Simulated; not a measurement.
Crystal: TaN.

```
Ta N
1.0
     3.04800    0.00000    0.00000
    -1.52400    2.63965    0.00000
     0.00000    0.00000    4.91800
Ta N
2 2
Direct
  0.00000 0.00000 0.00000
  0.00000 0.00000 0.50000
  0.33333 0.66667 0.25000
  0.66667 0.33333 0.75000
```

Base run:

| Property | Result |
| --- | --- |
| Program | unnamed code |
| Functional | LDA |
| Potentials or basis | built-in PAW |
| Cutoff | 420 eV (not typed: the program's choice for these potentials) |
| k mesh | 7 × 7 × 4 |
| Occupations | gaussian, width 0.05 eV |
| Spin | collinear spin, random start |
| Starting moments | [-0.17, -0.41, 0.0, 0.0] μB |
| Hubbard terms | Ta d U = 6 eV |

Its results: band gap on the k mesh none (metal or under the smearing width); pressure 55.1 GPa; net moment 0.00 μB per cell.

Q: The run is repeated on the same cell with these changes: hubbard terms from Ta d U = 6 eV to Ta d U = 2 eV; moments at the start from [-0.17, -0.41, 0.0, 0.0] to [0.42, -0.44, 0.0, 0.0]. What comes out?

A: Band gap on the k mesh none (metal or under the smearing width); pressure 42.8 GPa; net moment 0.00 μB per cell.

Caveats: the magnetic or orbital state may not be the lowest; the pressure on the cell as given is tens of GPa; the PAW data sets come from PBE, with cores solved anew for the run's functional, which leaves a small shift of forces and pressure; the starting moments weren't kept.

Of two timed runs behind this (LDA+U single point; inputs of 4 atoms), the shorter took 7.1 s of wall time and the longer 2.1 min, on 2 threads of Arm Neoverse V2. Launch command: `dft run input.yaml --threads 2 --pin off --max-ram 5632MiB --backend cpu --events-out ev --progress --plain --runs-dir out`. The hosts were shared, and the program was a development build.
